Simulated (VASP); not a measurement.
YGa2: equation of state with PBE

The system is YGa2.

```
CELL_PARAMETERS angstrom
4.21700 0.00000 0.00000
-2.10850 3.65203 0.00000
0.00000 0.00000 4.11100
ATOMIC_POSITIONS crystal
Y 0.00000 0.00000 0.00000
Ga 0.66667 0.33333 0.50000
Ga 0.33333 0.66667 0.50000
```

```
Program                : VASP 6.6.1
Task                   : equation of state
Functional             : PBE
Potentials or basis    : VASP PAW PBE potentials, release 64 (Y_sv, Ga_d)
Cutoff                 : 520 eV
k mesh                 : 7 × 7 × 7
Occupations            : fermi-dirac, width 0.05 eV
Spin                   : no spin polarisation
Further INCAR settings : ALGO = Normal; EDIFF = 1e-07; NBANDS = 26
```

```yaml
Equilibrium_volume: 21.14 Å³/atom
Bulk_modulus_at_fixed_shape_and_positions: 77 GPa
Pressure_derivative_of_the_bulk_modulus: 4.4
```

Energy against volume, from the lowest point:
```
volume (Å³/atom)  energy (meV/atom)
          19.838              21.74
          20.260               9.58
          20.682               2.51
          21.104               0.00
          21.526               1.58
          21.948               6.82
          22.370              15.36
```

All runs of the series together: 5 min on 1 thread of Intel(R) Xeon(R) Platinum 8559C (Emerald Rapids) (shared host).

Caveat: the cell was scaled at fixed shape and fractional positions, which overstates the stiffness of a crystal with free parameters, most of all of layers and chains.
